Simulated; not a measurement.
This script for a convergence test of the plane-wave cutoff of HgS, space group Fm-3m with the program through its Python package holds a mistake.

`ecut_hgs.py`
```python
from dataclasses import dataclass
import csv
import logging
import sys
import warnings

import dft
from ase import Atoms

logging.basicConfig(stream=sys.stdout, format='%(name)s: %(message)s')
log = logging.getLogger('run')
log.setLevel(logging.INFO)


@dataclass(frozen=True)
class Settings:
    smearing: str = 'fixed'
    kmesh: tuple[int, ...] = (5, 5, 5)


opts = Settings()

warnings.simplefilter('ignore', dft.DeckWarning)

atoms = Atoms(
    ['Hg', 'S'],
    scaled_positions=[
        (0.0, 0.0, 0.0),
        (0.5, 0.5, 0.5),
    ],
    cell=[
        (0.0, 2.790765, 2.790765),
        (2.790765, 0.0, 2.790765),
        (2.790765, 2.790765, 0.0),
    ],
    pbc=True,
)
structure = dft.Crystal.from_ase(atoms)

calc = structure.calculation()
calc = calc.functional(dft.Functional.LDA)
calc = calc.occupations(opts.smearing)
calc = calc.kpoints(mesh=opts.kmesh)

rows = []
for value in [250, 300, 350, 400]:
    r = calc.basis(value).run().report
    rows.append((value, r['free_energy_ev'] / len(r['lattice']['sites']), r['n_iterations'], r['n_pw']))

with open('ecut.csv', 'w', newline='') as handle:
    writer = csv.writer(handle)
    writer.writerow(['cutoff (eV)', 'F/atom (eV)', 'iterations', 'plane waves'])
    writer.writerows([round(v, 5) if isinstance(v, float) else v for v in row] for row in rows)

for row in rows[:-1]:
    shift = 1000 * (row[1] - rows[-1][1])
    log.info(f'{row[0]}: {shift:+.2f} meV/atom' + ('  (within 1 meV)' if abs(shift) < 1 else ''))
```

Output of `python ecut_hgs.py`:
```text
RunWarning: iter 1: σ=0 fill of 13 bands saw a band overlap (occupied 10.1365 eV > unoccupied 8.9074 eV) — on an unconverged iterate often a transient of an unconverged empty band; one that stands at the close is told there (band_overlap_at_count); if the run fails to converge, the spectrum is likely genuinely [...]
RunWarning: the bands overlap at the fill by count (13 filled at each k-point of a channel): the highest filled level, 10.069269 eV at k-index 6, stands 1.2021 eV over the lowest empty one, 8.867209 eV at k-index 7, so that a fill of the lowest levels lies lower and no gap is reported. A metal, or a carrier in a [...]
run: 250: +747.72 meV/atom
run: 300: +71.15 meV/atom
run: 350: +3.01 meV/atom
```
(Warnings from the package without file and line, shortened, repeats left out.)

No error stopped it. What is wrong with the input all the same?

The fault: fixed occupations, though the bands overlap at this level of theory. The correction:

```diff
--- before
+++ after
@@ -16,3 +16,4 @@
 class Settings:
-    smearing: str = 'fixed'
+    smearing: str = 'fermi_dirac'
+    width_ev: float = 0.1
     kmesh: tuple[int, ...] = (5, 5, 5)
@@ -41,3 +42,3 @@
 calc = calc.functional(dft.Functional.LDA)
-calc = calc.occupations(opts.smearing)
+calc = calc.occupations(opts.smearing, width=opts.width_ev)
 calc = calc.kpoints(mesh=opts.kmesh)
```

After the fix:

`python ecut_hgs.py` gives:
```text
run: 250: +749.13 meV/atom
run: 300: +71.78 meV/atom
run: 350: +3.06 meV/atom
```

File `ecut.csv` afterwards:
```csv
cutoff (eV),F/atom (eV),iterations,plane waves
250,-7195.26678,7,387
300,-7195.94413,7,531
350,-7196.01285,6,645
400,-7196.01591,6,749
```

For a metal this k-point mesh is coarse: on a finer one energies can move by several to tens of meV an atom and pressures by half a GPa or more, differences at one mesh by less. Spin-orbit coupling, which matters for elements this heavy, is left out. The structure comes from a database of computed cells and needn't be a stable or known phase. Shifts are counted from the last row, which is itself no proven limit. The script silences the warnings on its input, which a real study should read. Timing: 1.9 s on 1 thread of Arm Neoverse V2 (shared host), peak memory 0.34 GiB.

(Lines on the test bed's own set-up are left out of the output.)
